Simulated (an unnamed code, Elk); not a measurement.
**What spin–orbit coupling does to the bands of CuCl**

```
Cu Cl
1.0
     0.00000    2.55590    2.55590
     2.55590    0.00000    2.55590
     2.55590    2.55590    0.00000
Cu Cl
1 1
Cartesian
  0.0000 0.0000 0.0000
  2.5559 2.5559 2.5559
```

Atom numbers follow the list: Cu1, Cl2.

Structure from Materials Project entry mp-571386 (possibly hypothetical), not relaxed further.

Methods: DFT, PBE, all-electron APW+lo, Dirac cores, scalar-relativistic bands (Elk 11.2.3 with local patches); DFT, PBE, all-electron APW+lo, Dirac cores, scalar-relativistic bands with second-variational spin-orbit coupling (Elk 11.2.3 with local patches).

Sampling and basis: a Γ-centred 8×8×8 k mesh, Fermi–Dirac smearing of 0.0136 eV, R·Kmax = 8 on the mean sphere radius, lmax = 10, no spin polarisation; Elk's stock basis has no local orbital for empty d or f shells, so empty levels can lie too high; the unnamed code's LAPW agrees with Elk's plain run of this crystal within 0.15 eV in the gap (where the two part, Elk's levels and gaps are left out).

Levels between -4 and 3 eV, each run counted from its own valence-band top. Scalar levels are listed once for both spins; with the coupling every spinor state is counted. Levels near the edges of the range can cross them.

Task: At Γ (0.000, 0.000, 0.000) the scalar-relativistic levels are -3.60 (×3), -1.62 (×3), -1.58 (×2), 0.30. What are they with spin–orbit coupling?

Result: -3.72 (×2), -3.58 (×4), -1.79 (×4), -1.55 (×2), -1.52 (×4), 0.27 (×2).

Task: At L (0.500, 0.500, 0.500) the scalar-relativistic levels are -1.23 (×2), -1.12, 0.00 (×2). What are they with spin–orbit coupling?

Result: -1.32 (×2), -1.28 (×2), -1.08 (×2), -0.03 (×2), 0.00 (×2).

Task: Without the coupling the gap is 0.30 eV, indirect from L (0.5, 0.5, 0.5) to Γ (so small a gap may close at points that the mesh and path miss). And with it?

Result: 0.27 eV, indirect from L (0.5, 0.5, 0.5) to Γ (so small a gap may close at points that the mesh and path miss).

Wall time of the runs with 2 atoms in the input: unnamed code, 7.1 s. They ran on one thread (processor not recorded). The unnamed code was a development build.
